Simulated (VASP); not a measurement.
Crystal: Cu2O (Cuprite).

```
Cu O
1.0
     4.26000    0.00000    0.00000
     0.00000    4.26000    0.00000
     0.00000    0.00000    4.26000
Cu O
4 2
Cartesian
  3.1950 1.0650 3.1950
  3.1950 3.1950 1.0650
  1.0650 3.1950 3.1950
  1.0650 1.0650 1.0650
  2.1300 2.1300 2.1300
  0.0000 0.0000 0.0000
```

```yaml
Program: VASP 6.6.1
Task: relaxation of cell and atoms
Functional: PBEsol
Dispersion: D3(BJ)
Potentials_or_basis: VASP PAW PBE potentials, release 64 (Cu, O)
Cutoff: 600 eV
k_mesh: 6 × 6 × 6
Occupations: fermi-dirac, width 0.05 eV
Spin: no spin polarisation
```

At the start: pressure -5.9 GPa; volume 12.88 Å³/atom.

Question: How do energy, volume and symmetry change on relaxing?

Answer: Over 3 steps the energy falls by 11.6 meV/atom and the volume is 12.29 Å³/atom (-4.6 %); space group Pn-3m (No. 224, to 0.05 Å).

Step by step:
```tsv
step	energy change (eV)	largest force (eV/Å)	pressure (GPa)	volume (Å³)
1	0.0000	0.0000	-5.93	77.31
2	-0.0532	0.0000	3.30	72.10
3	-0.0695	0.0000	-0.02	73.72
```

Final structure:
```
Cu O
1.0
     4.19307    0.00000    0.00000
     0.00000    4.19307    0.00000
     0.00000    0.00000    4.19307
Cu O
4 2
Direct
  0.75000 0.25000 0.75000
  0.75000 0.75000 0.25000
  0.25000 0.75000 0.75000
  0.25000 0.25000 0.25000
  0.50000 0.50000 0.50000
  0.00000 0.00000 0.00000
```

Caveat: the PAW data sets were made with another functional, which shifts forces and pressure a little.

Time and hardware: the PBEsol+D3(BJ) cell relaxation behind this (6 atoms in its input) needed 93 s on one MPI rank of Intel Xeon Platinum 8488C (Sapphire Rapids). Command: `mpirun -np 1 vasp_std > vasp.out`. The host was shared with other jobs, which can slow a run.
